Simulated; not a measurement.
# NbH2: Grüneisen parameters and expansion

All numbers below come from DFT PBE, scalar-relativistic, plane waves, PAW. Settings: 420 eV plane-wave cutoff, Γ-centred 16×16×16 mesh, Fermi-Dirac smearing of 0.15 eV. No spin polarisation. Phonons by linear response, acoustic sum rule imposed.

The cell, relaxed at this level:
```cif
data_structure
_symmetry_space_group_name_H-M 'Fm-3m'
_symmetry_Int_Tables_number 225
_cell_length_a 4.5628
_cell_length_b 4.5628
_cell_length_c 4.5628
_cell_angle_alpha 90.000
_cell_angle_beta 90.000
_cell_angle_gamma 90.000
_cell_volume 94.99
loop_
_atom_site_label
_atom_site_type_symbol
_atom_site_symmetry_multiplicity
_atom_site_Wyckoff_symbol
_atom_site_fract_x
_atom_site_fract_y
_atom_site_fract_z
_atom_site_occupancy
Nb1 Nb 4 a 0.00000 0.00000 0.00000 1
H1 H 8 c 0.25000 0.75000 0.75000 1
```

In a metal, frequencies depend on the k mesh and the smearing, soft modes most.

Phonons on a 4×4×4 q mesh at 0.98, 1 and 1.02 times the equilibrium volume give γ = −d ln ν/d ln V, modes matched by rank. The cell has V = 23.75 Å³ with 3 atoms and B = 177 GPa. Points of the mesh (fractions of the reciprocal vectors) with their weights out of 64; the acoustic modes at Γ are left out:

```
               q weight  ν (cm⁻¹)     γ  degeneracy
  0.00 0.00 0.00       1      1058  1.61           3
  0.00 0.00 0.00       1      1258  1.17           3
  0.00 0.00 0.25       8        90  0.51           2
  0.00 0.00 0.25       8       165  1.72           1
  0.00 0.00 0.25       8      1083  1.53           2
  0.00 0.00 0.25       8      1175  1.34           1
  0.00 0.00 0.25       8      1265  1.22           1
  0.00 0.00 0.25       8      1277  1.18           2
 0.00 0.00 -0.50       4       138  0.78           2
 0.00 0.00 -0.50       4       185  2.48           1
 0.00 0.00 -0.50       4      1133  1.40           2
 0.00 0.00 -0.50       4      1233  1.25           1
 0.00 0.00 -0.50       4      1263  1.23           2
 0.00 0.00 -0.50       4      1269  1.23           1
  0.00 0.25 0.25       6       110  0.96           2
  0.00 0.25 0.25       6       178  1.65           1
  0.00 0.25 0.25       6      1073  1.52           2
  0.00 0.25 0.25       6      1197  1.30           1
  0.00 0.25 0.25       6      1244  1.28           1
  0.00 0.25 0.25       6      1298  1.16           2
 0.00 0.25 -0.50      24       152  1.00           1
 0.00 0.25 -0.50      24       155  1.17           1
 0.00 0.25 -0.50      24       198  2.04           1
 0.00 0.25 -0.50      24      1157  1.36           1
 0.00 0.25 -0.50      24      1162  1.39           1
 0.00 0.25 -0.50      24      1172  1.36           1
 0.00 0.25 -0.50      24      1267  1.21           1
 0.00 0.25 -0.50      24      1270  1.20           1
 0.00 0.25 -0.50      24      1323  1.15           1
 0.00 0.25 -0.25      12       127  0.43           1
 0.00 0.25 -0.25      12       145  1.41           1
 0.00 0.25 -0.25      12       197  1.85           1
 0.00 0.25 -0.25      12      1130  1.46           1
 0.00 0.25 -0.25      12      1143  1.38           1
 0.00 0.25 -0.25      12      1200  1.30           1
 0.00 0.25 -0.25      12      1249  1.24           1
 0.00 0.25 -0.25      12      1280  1.16           1
 0.00 0.25 -0.25      12      1297  1.20           1
0.00 -0.50 -0.50       3       161  1.26           2
0.00 -0.50 -0.50       3       210  2.21           1
0.00 -0.50 -0.50       3      1138  1.44           1
0.00 -0.50 -0.50       3      1215  1.34           2
0.00 -0.50 -0.50       3      1254  1.18           2
0.00 -0.50 -0.50       3      1332  1.13           1
0.25 -0.50 -0.25       6       153  0.73           1
0.25 -0.50 -0.25       6       191  1.78           2
0.25 -0.50 -0.25       6      1125  1.44           1
0.25 -0.50 -0.25       6      1205  1.37           1
0.25 -0.50 -0.25       6      1234  1.25           2
0.25 -0.50 -0.25       6      1242  1.22           1
0.25 -0.50 -0.25       6      1361  1.11           1
```

Task: Work out the volume expansion coefficient at 50, 100, 300 and 800 K in Grüneisen's theory.

Result: Each mode holds c = k_B x² eˣ/(eˣ − 1)², x = hcν/k_BT (k_B = 0.695 cm⁻¹/K). Weighted over the mesh, C_V = Σ c, γ̄ = Σ cγ/C_V and α_V = γ̄ C_V/(BV):
```tsv
T (K)	C_V (k_B a cell)	γ̄	α_V (10⁻⁶/K)
50	0.75	1.05	2.6
100	1.97	1.22	7.8
300	3.43	1.29	14.5
800	7.02	1.30	29.8
```

The classical limit of C_V is 3n = 9 k_B, less the 3/64 k_B of the three modes left out, which leaves C_V and α_V about 0.5 % low even at high temperature. All γ are positive, so the crystal expands at every temperature. For a cubic crystal the linear coefficient is a third of α_V. A mesh this coarse misses long acoustic waves, so the low-temperature rows are rough; B and γ are held at their static values, and the electrons' part is left out.

Task: The zero-point energy of the cell, summed on a denser interpolated mesh, is 493.780, 481.170 and 468.896 meV at the three volumes. How far does it expand the lattice at 0 K?

Result: P_zp = −dE_zp/dV = 24.884 meV / (0.950 Å³) × 0.16022 GPa Å³/meV = 4.197 GPa, so ΔV/V = P_zp/B = 2.37 %. This share is taken off a measured low-temperature volume before it is compared with a static calculation.

Wall time of the runs, where recorded: PBE single point (2 runs, 3 atoms), 1.1 to 1.5 s each; PBE cell relaxation (3 atoms), 5.3 s; PBE phonon run (3 runs), 6.4 to 7.1 min each. They ran on 2 threads (processor not recorded). Each time covers all that its run computed. The program was a development build.
